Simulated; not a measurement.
SnAu

The computed numbers are results of PBE with spin–orbit coupling (two-component spinors) in a plane-wave PAW code at 420 eV, Γ-centred 10×10×6 mesh, 0.05 eV Gaussian smearing. The datasets are the program's generated set soft_2.

```xyz
4
Lattice="4.4070 0.0000 0.0000 -2.2035 3.8166 0.0000 0.0000 0.0000 5.6254" Properties=species:S:1:pos:R:3 pbc="T T T"
Sn    0.0000    2.5444    1.4063
Sn    2.2035    1.2722    4.2190
Au    0.0000    0.0000    0.0000
Au    0.0000    0.0000    2.8127
```

The chain of runs began from a cell as deposited in COD, expanded in volume. Of that entry: the entry's cell lengths or inner coordinates differ somewhat from later room-temperature determinations.

The run above is the reference. The same cell was run again with other input settings; several of them aren't fit for production, so the rows show the settings' effect and aren't properties of the material.

```tsv
keys changed	outcome	ΔE (meV/atom)	P (GPa)	gap on the mesh (eV)	cell moment (μB)	largest force component (eV/Å)	SCF iterations	rough core-seconds	new warnings
none (reference)	converged	0.0	0.0	metal	0.00 (no moment typed)	0.000	–	–	–
kpoints.mp_grid.grid: [10, 10, 6] → [5, 5, 3]	converged	5.5	-0.1	metal	0.00 (no moment typed)	0.000	9	24	–
scf.mixing.algorithm: "msr1"; scf.mixing.beta: 0.2; scf.mixing.ndim: 2	converged	0.0	0.0	metal	0.00 (no moment typed)	0.000	12	90	–
scf.mixing.algorithm: "broyden"; scf.mixing.beta: 0.2	converged	0.0	0.0	metal	0.00 (no moment typed)	0.000	15	190	–
```

These changes also left energy (to 0.1 meV/atom), pressure, gap, moment and forces as in the reference: scf.convergence.dr2_threshold: 1e-06.

ΔE is the energy with the smearing extrapolated to zero. It is left out where the change alters the Hamiltonian or the spin treatment. The varied runs start from atomic densities (corrected by the program's trained start where that serves), with the default search for lower states unless a row changes it.

(1) What happens with these changes: scf.algorithm: "density_mixing"; kpoints.mp_grid.grid: [10, 10, 6] → [5, 5, 3]?

(2) What happens with these changes: basis.ecutwfc: 420 → "600 eV"; kpoints.mp_grid.grid: [10, 10, 6] → [7, 7, 4]?

Answers:

(1) outcome converged, ΔE (meV/atom) 5.5, P (GPa) -0.1, gap on the mesh (eV) metal, cell moment (μB) 0.00 (no moment typed), largest force component (eV/Å) 0.000, SCF iterations 9, rough core-seconds 18.

(2) outcome converged, ΔE (meV/atom) -11.0, P (GPa) 0.2, gap on the mesh (eV) metal, cell moment (μB) 0.00 (no moment typed), largest force component (eV/Å) 0.000, SCF iterations 10, rough core-seconds 40.

2 further runs (cut off, refused for memory, with changed atoms or starts, or in doubt) are left out.

Hardware used for the timed runs behind this: 4 threads of AMD EPYC 7R43 (Zen 3). The hosts were shared, and the program was a development build.
